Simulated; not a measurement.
Rb2Te (Fm-3m) from a database of computed structures was relaxed with 4 functionals in a plane-wave code, cell and atoms free, the symmetry of the start kept (meshes: PBE 6×6×6, r2SCAN 6×6×6, PBEsol 6×6×6, LDA 6×6×6). (Simulation; spin polarisation is off.)

The r2SCAN result:
```
Rb Te
1.0
     0.00000    4.27615    4.27615
     4.27615    0.00000    4.27615
     4.27615    4.27615    0.00000
Rb Te
2 1
Direct
  0.25000 0.25000 0.25000
  0.75000 0.75000 0.75000
  0.00000 0.00000 0.00000
```

It is cubic, Fm-3m (No. 225); a = 8.552 Å in the conventional setting, 52.13 Å³ an atom. Around Rb lie 4 Te at 3.70 Å; around Te lie 8 Rb at 3.70 Å.

Q: Order the functionals by the relaxed volume, smallest first.
A. LDA
B. PBE
C. r2SCAN
D. PBEsol

A: A (47.17 Å³/atom), D (49.98 Å³/atom), C (52.13 Å³/atom), B (53.04 Å³/atom).

Q: How does the cell change with LDA?

A: a = 8.272 Å; the volume differs by -9.5 % from r2SCAN's. Rb has 4 Te at 3.58 Å; Te has 8 Rb at 3.58 Å.

Q: What lattice does PBEsol give?

A: a = 8.433 Å; the volume differs by -4.1 % from r2SCAN's. Rb is surrounded by 4 Te at 3.65 Å; Te is surrounded by 8 Rb at 3.65 Å.

Q: Held at the r2SCAN cell, what mean stress do LDA and PBE find, and does its sign point to their own minimum?

A: Yes. LDA -1.23 GPa, and its relaxed volume is -9.5 % from r2SCAN's; PBE +0.21 GPa, and its relaxed volume is +1.7 % from r2SCAN's. Compression counts positive, so a positive stress asks for a larger cell.

Wall-clock times with 3 atoms in the input: LDA single point, 1.8 s; PBE band structure, 3.2 s; PBE relaxation, 4.8 s; LDA relaxation, 4.9 s; PBEsol relaxation, 5.6 s; r2SCAN relaxation, 12 s. They ran on 2 threads of Arm Neoverse V2. The times give a sense of scale, and aren't a controlled comparison. The hosts were shared with other jobs. The program was a development build.
